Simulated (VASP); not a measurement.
# GaS (P6_3/mmc) in VASP: further runs, part 2 of 2

VASP 6.6.1.

## (3) Electron localisation function, rSCAN+D4

Contents of INCAR:

```
SYSTEM = GaS
  PREC = Accurate
  ENCUT = 520
  EDIFF = 1E-6
  ISMEAR = 0
  SIGMA = 0.01
  LREAL = .False.
  LASPH = .True.
  NELM = 100
  ALGO = Normal
  ISIF = 2
  LWAVE = .False.
  LCHARG = .True.
  METAGGA = RSCAN
  LMIXTAU = .True.
  IVDW = 13
  VDW_S6 = 1.0
  VDW_S8 = 0.87728975
  VDW_A1 = 0.49116966
  VDW_A2 = 5.75859346
  LELF = .True.
```

Contents of KPOINTS:

```
regular mesh
0
Gamma
  9 9 2
  0 0 0
```

Contents of POSCAR:

```
GaS
1.0
    3.5850000000      0.0000000000      0.0000000000
   -1.7925000000      3.1047010726      0.0000000000
    0.0000000000      0.0000000000     15.5000000000
Ga S
4 4
Direct
    0.6666666667      0.3333333333      0.8300000000
    0.3333333333      0.6666666667      0.3300000000
    0.6666666667      0.3333333333      0.6700000000
    0.3333333333      0.6666666667      0.1700000000
    0.6666666667      0.3333333333      0.4000000000
    0.3333333333      0.6666666667      0.9000000000
    0.6666666667      0.3333333333      0.1000000000
    0.3333333333      0.6666666667      0.6000000000
```

Potentials or basis: VASP PAW PBE potentials, release 64 (Ga_d, S).

On the command line:

```sh
$ cat potpaw_PBE.64/Ga_d/POTCAR potpaw_PBE.64/S/POTCAR > POTCAR
$ mpirun -np 1 vasp_std > vasp.out
```

OUTCAR:

```text
SYSTEM = GaS
   PREC = Accurate
   ENCUT = 520
   EDIFF = 1E-6
   ISMEAR = 0
   LREAL = .False.
   LASPH = .True.
   NELM = 100
   ISIF = 2
   METAGGA = RSCAN
   IVDW = 13

 ion  position               nearest neighbor table
   1  0.667  0.333  0.830-   6 2.34   6 2.34   6 2.34   3 2.48
   2  0.333  0.667  0.330-   5 2.34   5 2.34   5 2.34   4 2.48
   3  0.667  0.333  0.670-   8 2.34   8 2.34   8 2.34   1 2.48
   4  0.333  0.667  0.170-   7 2.34   7 2.34   7 2.34   2 2.48
   5  0.667  0.333  0.400-   2 2.34   2 2.34   2 2.34
   6  0.333  0.667  0.900-   1 2.34   1 2.34   1 2.34
   7  0.667  0.333  0.100-   4 2.34   4 2.34   4 2.34
[... 1370 lines left out ...]
  Total      -1.26524    -1.26524    -2.47829     0.00000     0.00000     0.00000
  in kB     -11.75013   -11.75013   -23.01560     0.00000     0.00000     0.00000
  external pressure =      -15.51 kB  Pullay stress =        0.00 kB

 VOLUME and BASIS-vectors are now :
 -----------------------------------------------------------------------------
  energy-cutoff  :      520.00
  volume of cell :      172.52
      direct lattice vectors                 reciprocal lattice vectors
     3.585000000  0.000000000  0.000000000     0.278940028  0.161046100  0.000000000
    -1.792500000  3.104701073  0.000000000     0.000000000  0.322092200  0.000000000
     0.000000000  0.000000000 15.500000000     0.000000000  0.000000000  0.064516129

 POSITION                                       TOTAL-FORCE (eV/Angst)
 -----------------------------------------------------------------------------------
      1.79250      1.03490     12.86500         0.000000     -0.000000     -0.086020
     -0.00000      2.06980      5.11500        -0.000000      0.000000     -0.086020
      1.79250      1.03490     10.38500         0.000000     -0.000000      0.086020
     -0.00000      2.06980      2.63500        -0.000000      0.000000      0.086020
      1.79250      1.03490      6.20000         0.000000      0.000000     -0.247489
     -0.00000      2.06980     13.95000         0.000000      0.000000     -0.247489
      1.79250      1.03490      1.55000         0.000000      0.000000      0.247489
     -0.00000      2.06980      9.30000        -0.000000      0.000000      0.247489
 -----------------------------------------------------------------------------------
    total drift:                               -0.000000      0.000000      0.000000

  FREE ENERGIE OF THE ION-ELECTRON SYSTEM (eV)
  ---------------------------------------------------
  free  energy   TOTEN  =      -128.3688302760 eV

  energy  without entropy=     -128.3688302760  energy(sigma->0) =     -128.36883028
```

OSZICAR:

```text
N       E                     dE             d eps       ncg     rms          rms(c)
DAV:   1     0.691858303246E+03    0.69186E+03   -0.36059E+04  2287   0.256E+03
DAV:   2     0.694974213526E+01   -0.68491E+03   -0.66560E+03  2304   0.673E+02
DAV:   3    -0.126671991139E+03   -0.13362E+03   -0.12823E+03  2658   0.198E+02
[... 30 lines left out ...]
DAV:  34    -0.127089908010E+03   -0.48483E-03   -0.41608E-05  2164   0.403E-02    0.297E-02
DAV:  35    -0.127090073031E+03   -0.16502E-03   -0.10830E-05  2304   0.211E-02    0.414E-02
DAV:  36    -0.127090320589E+03   -0.24756E-03   -0.20463E-05  2075   0.301E-02    0.311E-02
DAV:  37    -0.127090418617E+03   -0.98028E-04   -0.11859E-05  1931   0.208E-02    0.110E-02
DAV:  38    -0.127090419435E+03   -0.81756E-06   -0.14194E-06  1620   0.723E-03
   1 F= -.12836883E+03 E0= -.12836883E+03  d E =-.211276E-40
```

stdout:

```text
POSCAR found type information on POSCAR GaS
 POSCAR found :  2 types and       8 ions
 scaLAPACK will be used
 -----------------------------------------------------------------------------
|                                                                             |
|                                                                             |
|     You enforced a specific xc type in the INCAR file but a different       |
|     I HOPE YOU KNOW WHAT YOU ARE DOING!                                     |
|                                                                             |
 -----------------------------------------------------------------------------

 LDA part: xc-table for (None), standard interpolation
 POSCAR, INCAR and KPOINTS ok, starting setup
 FFT: planning ... GRIDC
 FFT: planning ... GRID_SOFT
 FFT: planning ... GRID
 WAVECAR not read
 entering main loop
```

Wall time 18 min (1 thread of Intel Xeon Platinum 8559C (Emerald Rapids), shared host); peak memory 0.4 GiB.

What came out:

| Property | Result |
| --- | --- |
| Free energy | -128.3688 eV |
| Pressure | -1.6 GPa |
| Largest force | 0.247 eV/Å |
| Band gap on the k mesh | 1.88 eV, indirect (least direct gap 2.11 eV) |
| Dispersion energy per atom | -0.160 eV |

Forces in eV/Å, atoms in the order of the input:
```
Ga   0.000  0.000 -0.086
Ga   0.000  0.000 -0.086
Ga   0.000  0.000  0.086
Ga   0.000  0.000  0.086
S    0.000  0.000 -0.247
S    0.000  0.000 -0.247
S    0.000  0.000  0.247
S    0.000  0.000  0.247
```

Levels at points of the mesh, in eV from the valence-band top:
```csv
k point,band 34,band 35,band 36,band 37,band 38,band 39,band 40,band 41,band 42,band 43
"(0.00, 0.00, 0.00)",-1.60,-1.51,-1.51,-1.47,0.00,2.11,2.79,3.32,3.54,4.98
"(0.00, 0.00, 0.50)",-1.54,-1.54,-1.54,-0.71,-0.71,2.53,2.53,3.41,3.41,5.04
```

Caveat: the PAW data sets were made with another functional, which shifts forces and pressure a little; an odd mesh through Γ misses points on the zone boundary, where band edges often lie.

## (4) Against experiment

Step 2. The gap isn't set beside the deposited one, since this odd mesh misses points on the zone boundary.

Step 3. The gap isn't set beside the deposited one, since this odd mesh misses points on the zone boundary.
